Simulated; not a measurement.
The system is TlBiSe2.

```
Bi Tl Se
1.0
     2.14116    1.23620    7.58498
    -2.14116    1.23620    7.58498
     0.00000   -2.47240    7.58498
Bi Tl Se
1 1 2
Direct
  0.00000 0.00000 0.00000
  0.50000 0.50000 0.50000
  0.26120 0.26120 0.26120
  0.73880 0.73880 0.73880
```

The cell comes from a database or a generator and needn't be the stable form of this composition.

Base run:

| Item | Value |
| --- | --- |
| Program | unnamed code |
| Functional | r2SCAN |
| Potentials or basis | built-in PAW |
| Cutoff | 500 eV (not typed: the program's choice for these potentials) |
| k mesh | 7 × 7 × 7 |
| Occupations | fermi-dirac, width 0.05 eV |
| Spin | no spin polarisation |

Its results: band gap on the k mesh 0.44 eV, direct; pressure 0.0 GPa; largest force 0.011 eV/Å.

Question: After a change of settings the same cell gave: band gap on the k mesh 0.28 eV, direct; pressure 4.2 GPa; largest force 0.230 eV/Å. Which change was it?
A. functional from r2SCAN to PBE; cutoff from 500 eV (not typed: the program's choice for these potentials) to 420 eV (not typed: the program's choice for these potentials); occupations from fermi-dirac, width 0.05 eV to gaussian, width 0.012 eV
B. functional from r2SCAN to revPBE; cutoff from 500 eV (not typed: the program's choice for these potentials) to 420 eV (not typed: the program's choice for these potentials)
C. functional from r2SCAN to BLYP; cutoff from 500 eV (not typed: the program's choice for these potentials) to 420 eV (not typed: the program's choice for these potentials)

Answer: C.

r2SCAN gives the wider gap, since meta-GGAs in the generalised Kohn-Sham scheme recover part of the derivative discontinuity.

Caveats: spin-orbit coupling is left out, which as a rule narrows the gap of such compounds by several tenths of an eV; the PAW data sets come from PBE, with cores solved anew for the run's functional, which leaves a small shift of forces and pressure.

Wall time of the runs with 4 atoms in the input: PBE single point (3 runs), 5 to 7.4 s each; revPBE band structure, 20 s; BLYP band structure, 20 s; r2SCAN band structure, 23 s. They ran on 2 threads of Intel Xeon at 2.7 GHz. Launch command: `dft run input.yaml --threads 2 --pin off --max-ram 5632MiB --backend cpu --events-out ev --progress --plain --runs-dir out`. Each time covers all that its run computed. The hosts were shared, and the program was a development build.
